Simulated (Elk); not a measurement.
Li: eigenvalues along the path

```yaml
crystal:
  lattice:
    - [4.51306, 0.00000, 0.00000]
    - [0.00000, 4.51306, 0.00000]
    - [0.00000, 0.00000, 4.51306]
  atoms:
    - { symbol: Li, position: [0.87457, 0.12543, 0.62543] }
    - { symbol: Li, position: [0.37457, 0.37457, 0.37457] }
    - { symbol: Li, position: [0.12543, 0.62543, 0.87457] }
    - { symbol: Li, position: [0.62543, 0.87457, 0.12543] }
```

Atom numbers follow the list: Li1, Li2, Li3, Li4.

Structure from Materials Project entry mp-604313 (possibly hypothetical), not relaxed further. The listed cell was then made from it by scaling, straining or moving an atom.

All numbers below come from Elk 11.2.3 with local patches, DFT, PBE, all-electron APW+lo, Dirac cores, scalar-relativistic bands.

Settings: a Γ-centred 8×8×8 k mesh, Fermi–Dirac smearing of 0.0272 eV, R·Kmax = 8 on the mean sphere radius, lmax = 10, no spin polarisation; no run of a second program bears this one out, and levels, gaps and moments can depend on Elk's basis and start.

Path points, in fractions of the reciprocal vectors: Γ (0.000, 0.000, 0.000), X (0.000, 0.500, 0.000), M (0.500, 0.500, 0.000), R (0.500, 0.500, 0.500), X1 (0.500, 0.000, 0.000). Levels in eV from the Fermi level; bands 5 to 19, counted from the lowest band of the run. The gap is zero.

```
# k(1/Å) point b5 b6 b7 b8 b9 b10 b11 b12 b13 b14 b15 b16 b17 b18 b19
0.000 Γ -3.44 2.12 2.12 2.12 2.35 2.35 2.35 7.78 7.78 8.12 8.12 8.12 9.94 9.94 9.94
0.174 - -3.35 0.94 2.16 2.16 2.38 2.45 3.69 6.92 7.41 7.57 7.84 8.85 9.89 9.99 10.13
0.348 - -3.09 -0.22 2.22 2.24 2.68 2.74 4.92 5.94 6.48 6.72 7.73 9.49 9.74 10.01 10.29
0.522 - -2.65 -1.21 2.32 2.34 3.08 3.16 5.13 5.45 5.49 6.10 8.49 9.56 9.91 10.16 10.30
0.696 X -2.02 -2.02 2.37 2.37 3.39 3.39 4.85 4.85 5.72 5.72 9.29 9.29 10.18 10.18 11.04
0.870 - -1.94 -1.94 2.02 2.02 3.20 3.20 5.20 5.20 6.10 6.10 8.60 8.60 9.98 9.98 11.59
1.044 - -1.68 -1.68 1.15 1.15 3.32 3.32 5.31 5.31 7.08 7.08 7.69 7.69 9.89 9.89 11.92
1.218 - -1.29 -1.29 0.29 0.29 3.63 3.63 5.16 5.16 6.92 6.92 7.83 7.83 10.67 10.67 11.98
1.392 M -0.95 -0.95 -0.20 -0.20 3.84 3.84 4.98 4.98 6.75 6.75 7.89 7.89 11.95 11.95 12.05
1.589 - -1.66 -0.82 -0.11 0.69 3.50 3.65 5.10 5.37 6.72 7.10 7.80 7.91 10.27 10.63 11.86
1.786 - -2.43 -0.43 0.18 1.85 2.98 3.41 5.41 5.94 6.34 7.44 7.51 8.12 9.21 9.81 11.69
1.983 - -2.99 0.23 0.67 2.32 2.56 3.62 5.12 5.91 6.27 7.06 7.74 8.92 9.44 9.75 10.81
2.180 - -3.33 1.14 1.35 2.24 2.30 3.14 3.69 6.84 7.00 7.66 8.00 8.99 9.54 9.97 10.34
2.377 Γ -3.44 2.12 2.12 2.12 2.35 2.35 2.35 7.78 7.78 8.12 8.12 8.12 9.94 9.94 9.94
2.549 - -3.36 1.44 1.50 1.65 2.65 3.09 3.43 6.98 7.23 7.41 8.52 8.63 9.80 9.84 10.14
2.721 - -3.10 0.75 0.94 1.26 3.02 3.84 4.64 5.79 6.50 6.85 8.98 9.14 9.18 9.85 9.88
2.893 - -2.67 0.27 0.55 0.96 3.01 3.84 4.33 6.30 6.33 7.10 7.95 9.50 9.63 10.08 10.31
3.066 - -2.07 -0.01 0.32 0.76 2.69 3.17 3.26 5.36 7.97 7.98 8.43 10.02 10.18 10.63 11.01
3.238 - -1.31 -0.10 0.23 0.62 2.29 2.41 2.48 3.88 9.25 9.75 10.01 10.54 10.81 11.48 11.90
3.410 - -0.44 -0.02 0.24 0.45 1.89 1.95 1.97 2.53 10.66 11.11 11.38 11.45 11.87 12.43 12.56
3.582 R 0.20 0.20 0.20 0.20 1.78 1.78 1.78 1.78 11.63 11.63 11.63 11.63 13.02 13.02 13.02
3.779 - -0.36 -0.36 0.42 0.42 1.85 1.85 2.48 2.48 10.64 10.64 11.29 11.29 12.02 12.02 12.71
3.976 - -1.05 -1.05 0.78 0.78 2.09 2.09 3.79 3.79 9.02 9.02 9.66 9.66 11.12 11.12 12.41
4.173 - -1.59 -1.59 1.36 1.36 2.48 2.48 5.14 5.14 7.35 7.35 8.35 8.35 10.53 10.53 11.97
4.370 - -1.91 -1.91 2.02 2.02 3.00 3.00 5.42 5.42 6.08 6.08 8.46 8.46 10.18 10.18 11.57
4.567 X -2.02 -2.02 2.37 2.37 3.39 3.39 4.85 4.85 5.72 5.72 9.29 9.29 10.18 10.18 11.04
5.551 R 0.20 0.20 0.20 0.20 1.78 1.78 1.78 1.78 11.63 11.63 11.63 11.63 13.02 13.02 13.02
5.725 - -0.19 -0.19 0.23 0.23 2.12 2.12 2.13 2.13 10.82 10.82 11.22 11.22 12.55 12.55 12.73
5.899 - -0.59 -0.59 0.03 0.03 2.79 2.79 3.02 3.02 9.35 9.35 9.74 9.74 12.11 12.11 12.64
6.073 - -0.86 -0.86 -0.14 -0.14 3.49 3.49 4.16 4.16 7.74 7.74 8.44 8.44 11.95 11.95 12.23
6.247 M -0.95 -0.95 -0.20 -0.20 3.84 3.84 4.98 4.98 6.75 6.75 7.89 7.89 11.95 11.95 12.05
6.421 - -1.29 -1.29 0.29 0.29 3.63 3.63 5.16 5.16 6.92 6.92 7.83 7.83 10.66 10.66 12.00
6.595 - -1.68 -1.68 1.15 1.15 3.31 3.31 5.31 5.31 7.08 7.08 7.69 7.69 9.89 9.89 11.93
6.769 - -1.94 -1.94 2.02 2.02 3.20 3.20 5.21 5.21 6.10 6.10 8.60 8.60 9.98 9.98 11.60
6.943 X1 -2.02 -2.02 2.37 2.37 3.39 3.39 4.85 4.85 5.72 5.72 9.29 9.29 10.18 10.18 11.04
```

The Elk run behind this (4 atoms in its input) took 11 min (wall time) on one thread of Intel Xeon Platinum 8488C (Sapphire Rapids). The command was `OMP_NUM_THREADS=1 elk`. The host was shared with other jobs.
